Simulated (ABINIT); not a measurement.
The system is SiO2.

```
CELL_PARAMETERS angstrom
-2.47729 2.47729 3.65567
2.47729 -2.47729 3.65567
2.47729 2.47729 -3.65567
ATOMIC_POSITIONS crystal
Si 0.75000 0.25000 0.50000
Si 0.00000 0.00000 0.00000
O 0.87500 0.02821 0.65321
O 0.77821 0.12500 0.15321
O 0.97179 0.62500 0.84679
O 0.37500 0.22179 0.34679
```

The cell comes from a database or a generator and needn't be the stable form of this composition.

* Program: ABINIT 10.8.3 (patched build)
* Task: single point
* Functional: PBE
* Potentials or basis: JTH PAW PBE v2.0
* Cutoff: 626 eV
* k mesh: 8 × 8 × 8
* Occupations: fermi-dirac, width 0.05 eV
* Spin: no spin polarisation

On this cell: pressure 2.7 GPa; largest force 0.141 eV/Å; band gap on the k mesh 5.91 eV, direct.

The same run follows on a disturbed copy (atoms moved at random, drawn with an rms of 0.05 Å):

```
CELL_PARAMETERS angstrom
-2.47729 2.47729 3.65567
2.47729 -2.47729 3.65567
2.47729 2.47729 -3.65567
ATOMIC_POSITIONS crystal
Si 0.74618 0.24992 0.50364
Si 0.00524 0.99513 0.00944
O 0.87470 0.03536 0.65694
O 0.78566 0.13328 0.16771
O 0.96721 0.61505 0.83692
O 0.38207 0.22429 0.35237
```

Task: What does the disturbed cell give?

Result: The energy moves by +32.9 meV/atom; pressure 4.7 GPa; largest force 2.677 eV/Å; band gap on the k mesh 5.84 eV, direct.

Forces on the atoms (eV/Å):
```
Si  -1.187  0.618  0.553
Si   0.190 -1.445  0.766
O   -0.195  2.102 -1.646
O   -1.127 -0.131  0.469
O    1.968  0.578  1.280
O    0.351 -1.722 -1.422
```

Stress tensor (GPa, compression positive):
```
 4.79 -0.87  1.85
-0.87  4.68  2.96
 1.85  2.96  4.56
```

Caveats: the atomic spheres overlap.

A k mesh can miss the band edges.

Run times: of two timed runs behind this (PBE single point; inputs of 6 atoms), the shorter took 3.6 min of wall time and the longer 15 min, on one thread of Arm Neoverse V1 or Intel Xeon Platinum 8488C (Sapphire Rapids). Launch command: `abinit run.abi > log 2>&1`. The hosts were shared, so the times are rough.
